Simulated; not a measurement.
The geometry is COD entry 9008911, unchecked; take it as a test cell.

An input for BiPt: DFT, PBE, all-electron LAPW, scalar-relativistic.

Command: `dft run input.yaml --threads 1 --pin off --max-ram 3072MiB --backend cpu --events-out ev --progress --plain --runs-dir out` The run took about 290 s on 1 thread of a shared machine.

```yaml
crystal:
  lattice:
    - [4.3150001657, 0.0, 0.0]
    - [-2.1575000829, 3.7368997608, 0.0]
    - [0.0, 0.0, 5.49]
  atoms:
    - { symbol: Bi, position: [0.3333333333, 0.6666666667, 0.25] }
    - { symbol: Bi, position: [0.6666666667, 0.3333333333, 0.75] }
    - { symbol: Pt, position: [0.0, 0.0, 0.0] }
    - { symbol: Pt, position: [0.0, 0.0, 0.5] }
kpoints:
  mp_grid: { grid: [9, 9, 6] }
  band_path:
    path:
      - [0.0, 0.0, 0.0]
      - [0.5, 0.0, 0.0]
      - [0.3333333333, 0.3333333333, 0.0]
      - [0.0, 0.0, 0.0]
      - [0.0, 0.0, 0.5]
      - [0.5, 0.0, 0.5]
      - [0.3333333333, 0.3333333333, 0.5]
      - [0.0, 0.0, 0.5]
      - [0.5, 0.0, 0.5]
    npoints: 8
scf:
  occupations: { method: fermi_dirac, width: 0.05 }
hamiltonian:
  xc: pbe
  pseudopotentials: { kind: all_electron, lapw: { basis_error: 0.0005 } }
output:
  forces: true
  stress: true
  eigenvalues: true
  populations: true
  dos: { projected: true, de: 0.2, e_range: [-14, 8] }
```

Set-up and iterations as logged by the program (the results part is left out, to be predicted):

```
Bi: projections on atomic orbitals take those of the free atom 1s2 2s2 2p6 3s2 3p6 3d10 4s2 4p6 4d10 4f14 5s2 5p6 5d10 6s2 6p3, of charge +0.00 (hamiltonian.pseudopotentials.projection_atoms)
Pt: projections on atomic orbitals take those of the free atom 1s2 2s2 2p6 3s2 3p6 3d10 4s2 4p6 4d10 4f14 5s2 5p6 5d9 6s1, of charge +0.00 (hamiltonian.pseudopotentials.projection_atoms)
LAPW: plane waves up to 8.836 Å⁻¹, error target 5.0e-4 eV per atom; small_component_spin mean_spin; Pt in spheres of 1.372 Å, 42 of its electrons in bands, Dirac shells []; Bi in spheres of 1.380 Å, 47 of its electrons in bands, Dirac shells []
Engine: dft
Pseudopotentials: kind: all_electron
Pseudopotential: Bi, LAPW, valence charge 47, Koelling and Harmon's equation, gaussian nucleus
Pseudopotential: Pt, LAPW, valence charge 42, Koelling and Harmon's equation, gaussian nucleus
Functional definition: PBE
  parameter kappa = 0.804
  parameter beta = 0.06672455060314922
  exchange = pbe_x(kappa = kappa, mu = beta*pi^2/3)
  correlation = pbe_c(beta = beta)
Crystal: 4 atoms, lattice volume = 88.525 Å³
Basis set: ecut = 297.46495677825544 eV, 1023 PW (Γ), exchange–correlation at level 2
Bands: 107, of which v1, the nominal top of the filled ones, is band 89 counted from 1 (88 counted from 0)
Symmetry: 24 space group operations
Space group: P63/mmc (ITA 194), of the structure as read, at distance tolerance 4.5e-5 Å
k-points: 48 of 486
Non-local potential: Bi, projectors of the file, none
Non-local potential: Pt, projectors of the file, none
Initial density: superposition of atomic densities (chi_scale 0.1, normalization cell, long waves kept (reshape's long-wave potential 0.00 eV rms))
Initial wavefunctions: plane waves of lowest kinetic energy (no species holds an atomic orbital)
Functional: x = pbe(κ = 0.804, μ = 0.2195149727645171), c = pbe(β = 0.06672455060314922)
iter 1 solved again at ethr=1.15e-4 eV; its pass at ethr=1.00e-1 eV (dr2=2.04e-1 eV) is discarded
SCF iter   1: F=—  HF=-2173327.845647 eV  |F-HF|=—  |Δ(HF+E_count)|=         —  Δρ=1.86e-2  dr2=2.05e-1  ethr=1.15e-4  ⟨swp⟩=3.0  Hψ=31071  notcnv=0
SCF iter   2: F=—  HF=-2173327.705264 eV  |F-HF|=—  |Δ(HF+E_count)|=   1.40e-1  Δρ=4.96e-3  dr2=3.12e-2  ethr=1.15e-4  ⟨swp⟩=2.9  Hψ=15904  notcnv=0
SCF iter   3: F=—  HF=-2173327.547566 eV  |F-HF|=—  |Δ(HF+E_count)|=   1.58e-1  Δρ=2.59e-3  dr2=3.53e-3  ethr=1.75e-5  ⟨swp⟩=3.0  Hψ=16343  notcnv=0
SCF iter   4: F=—  HF=-2173327.532393 eV  |F-HF|=—  |Δ(HF+E_count)|=         —  Δρ=9.35e-4  dr2=4.99e-4  ethr=1.98e-6  ⟨swp⟩=2.0  Hψ=14832  notcnv=0
the basis was enlarged: its passes take 836.7 KiB over the memory plan, 1 of 1 planned eigensolver slots
iter 5 solved again at ethr=2.29e-8 eV; its pass at ethr=2.80e-7 eV (dr2=4.08e-5 eV) is discarded
SCF iter   5: F=—  HF=-2173327.532258 eV  |F-HF|=—  |Δ(HF+E_count)|=   1.34e-4  Δρ=2.54e-4  dr2=4.08e-5  ethr=2.29e-8  ⟨swp⟩=2.0  Hψ=25374  notcnv=0
SCF iter   6: F=—  HF=-2173327.532308 eV  |F-HF|=—  |Δ(HF+E_count)|=   5.03e-5  Δρ=4.94e-5  dr2=1.51e-6  ethr=2.29e-8  ⟨swp⟩=3.0  Hψ=15395  notcnv=0
SCF iter   7: F=—  HF=-2173327.532307 eV  |F-HF|=—  |Δ(HF+E_count)|=   1.21e-6  Δρ=1.85e-5  dr2=2.10e-7  ethr=8.50e-10  ⟨swp⟩=3.0  Hψ=15411  notcnv=0
SCF iter   8: F=-2173327.532307 eV  HF=-2173327.532307 eV  |F-HF|=2.19e-8  |Δ(HF+E_count)|=   2.64e-7  Δρ=5.36e-6  dr2=2.13e-8  ethr=1.18e-10  ⟨swp⟩=3.0  Hψ=15426  notcnv=0
```

Q: What pressure will this run report?

A: 8.27 GPa (positive in compression).

Q: Is there a band gap?

A: none: bands cross the Fermi level, a metal.
